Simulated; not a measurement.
# ZrSnTe

Method: r²SCAN, scalar-relativistic; no spin polarisation; PAW, 500 eV, Γ-centred 8×8×4 mesh, 0.05 eV Gaussian smearing; PAW files: the program's generated set soft_2.

```cif
data_structure
_symmetry_space_group_name_H-M 'P4/nmm:1'
_symmetry_Int_Tables_number 129
_cell_length_a 4.0929
_cell_length_b 4.0929
_cell_length_c 8.7953
_cell_angle_alpha 90.000
_cell_angle_beta 90.000
_cell_angle_gamma 90.000
_cell_volume 147.34
loop_
_atom_site_label
_atom_site_type_symbol
_atom_site_symmetry_multiplicity
_atom_site_Wyckoff_symbol
_atom_site_fract_x
_atom_site_fract_y
_atom_site_fract_z
_atom_site_occupancy
Sn1 Sn 2 a 0.00000 0.00000 0.00000 1
Te1 Te 2 c 0.50000 0.00000 0.61992 1
Zr1 Zr 2 c 0.50000 0.00000 0.26335 1
```

The chain of runs began from a structure of the Materials Project database, expanded in volume; all values here are this work's own. Such entries can be computed or ordered models and not known phases.

The cell above was scaled in volume, and shape and atoms were relaxed at each volume within its symmetry. Energies are counted from the cell above.

Cell and atoms are those of this level's equilibrium.

| V (Å³/atom) | ΔE (meV/atom) | P from the stress (GPa) |
| --- | --- | --- |
| 23.574 | 11.57 | 3.91 |
| 24.065 | 2.79 | 1.85 |
| 24.556 | 0.00 | 0.00 |
| 25.047 | 2.57 | -1.65 |
| 25.538 | 9.93 | -3.13 |
| 26.275 | 28.82 | -5.05 |

**Question.** Do the energies and the pressures agree? Compare −ΔE/ΔV between neighbouring points (1 meV/Å³ = 0.1602 GPa) with the mean of their pressures.

**Answer.** 
```tsv
interval (Å³/atom)	−ΔE/ΔV (GPa)	mean P (GPa)
23.57 to 24.06	2.9	2.9
24.06 to 24.56	0.9	0.9
24.56 to 25.05	-0.8	-0.8
25.05 to 25.54	-2.4	-2.4
25.54 to 26.27	-4.1	-4.1
```
They differ by 0.02 GPa at most.

**Question.** What do the two routes give for V0, B0 and B0′?

**Answer.** A third-order Birch–Murnaghan fit of the energies: V0 = 24.56 Å³/atom, B0 = 87 GPa, B0′ = 4.7. A polynomial of P in ln V, with B = −dP/d ln V at P = 0: V0 = 24.56 Å³/atom, B0 = 87 GPa, B0′ = 4.5.

B0·V0 = 87.2 GPa × 24.56 Å³ = 13.37 eV/atom sets the scale: near the minimum ΔE ≈ ½ B0 V0 x², with x = V/V0 − 1, and a pressure of 0.9 GPa squeezes the volume by about 1 %. At the ends of the curve: x = −4.0 % predicts 10.7 meV/atom and the run gives 11.6; x = +7.0 % predicts 32.7 meV/atom and the run gives 28.8. The curve is steeper than the parabola on the compressed side and flatter on the expanded side: the bulk modulus rises with pressure.

Scalar-relativistic only: spin–orbit splittings of the heavy atoms' levels are missing. The run is a metal.

The energy and stress routes give the same equilibrium volume and bulk modulus, so the stiffness is numerically well determined for this functional and structure. The small spread in the pressure derivative is unsurprising, since it depends on the curvature's change across a short volume range. The asymmetry of the curve is the usual anharmonicity of cohesion: on compression, overlap repulsion between closed shells and the kinetic energy of the valence electrons rise quickly, while on expansion the bonding weakens more gradually.

The moderate stiffness probably reflects a mixture of polar Zr–Te bonding and softer, delocalised bonding within the square Sn net. Counting Zr as tetravalent and Te as a dianion leaves Sn formally as a dianion, with too many electrons for ordinary two-electron bonds to all four neighbours in the net. Partly filled in-plane p bands then fit the metallic result. Because the relaxations keep the cell's symmetry, the minimum in volume does not exclude a distortion of the net that would lower the energy.

Wall times with 6 atoms in the input, where recorded: r2SCAN fixed-volume relaxation (5 runs), 50 to 57 s each; r2SCAN single point, 76 s. They ran on 4 threads of Arm Neoverse V1. Launch command: `dft run input.yaml --threads 4 --pin off --max-ram 7168MiB --backend cpu --events-out ev --progress --plain --runs-dir out`. This isn't a like-for-like benchmark. The hosts were shared, and the program was a development build.
